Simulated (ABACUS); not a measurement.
# LaP under changes of volume

One of the cells (27.339 Å³/atom); the others are scaled copies at fixed shape and fractional positions:

```
La P
1.0
     0.00000    3.01250    3.01250
     3.01250    0.00000    3.01250
     3.01250    3.01250    0.00000
La P
1 1
Cartesian
  0.0000 0.0000 0.0000
  3.0125 3.0125 3.0125
```

- Program: ABACUS 3.10.1
- Functional: PBEsol
- Potentials or basis: PseudoDojo NC SR 0.4.1 PBEsol standard
- Cutoff: 1510 eV
- Density cutoff: 6041 eV
- Basis: plane waves
- k mesh: 8 × 8 × 8
- Occupations: fermi-dirac, width 0.05 eV
- Spin: no spin polarisation

| volume (Å³/atom) | energy over the lowest point (meV/atom) | pressure (GPa) |
| --- | --- | --- |
| 25.699 | 9.09 | 3.1 |
| 26.245 | 1.67 | 1.3 |
| 26.792 | 0.00 | -0.3 |
| 27.339 | ? | ? |
| 27.886 | 11.92 | -3.1 |
| 28.432 | 24.63 | -4.3 |
| 28.979 | 41.30 | -5.4 |

**Question.** What does the run at 27.339 Å³/atom give?

**Answer.** Energy over the lowest point 3.57 meV/atom; pressure -1.8 GPa.

Worked out: A Birch-Murnaghan fit of order 3 (a polynomial in V^(-2/3)) to the other rows has its minimum at 26.69 Å³/atom with B0 = V·E''(V) = 76 GPa and B' = 3.6. It gives 3.57 meV/atom at 27.339 Å³/atom, against the run's 3.57, and -dE/dV = -1.8 GPa, against -1.8.

Energies are extrapolated to zero smearing.

Run times: 7 timed runs behind this (PBEsol equation of state; inputs of 2 atoms) needed 14 to 25 s of wall time each (median 15 s), on 4 MPI ranks of Intel Xeon 6975P-C (Granite Rapids). Launch command: `OMP_NUM_THREADS=1 mpirun -np 4 abacus > log`. The hosts were shared with other jobs.
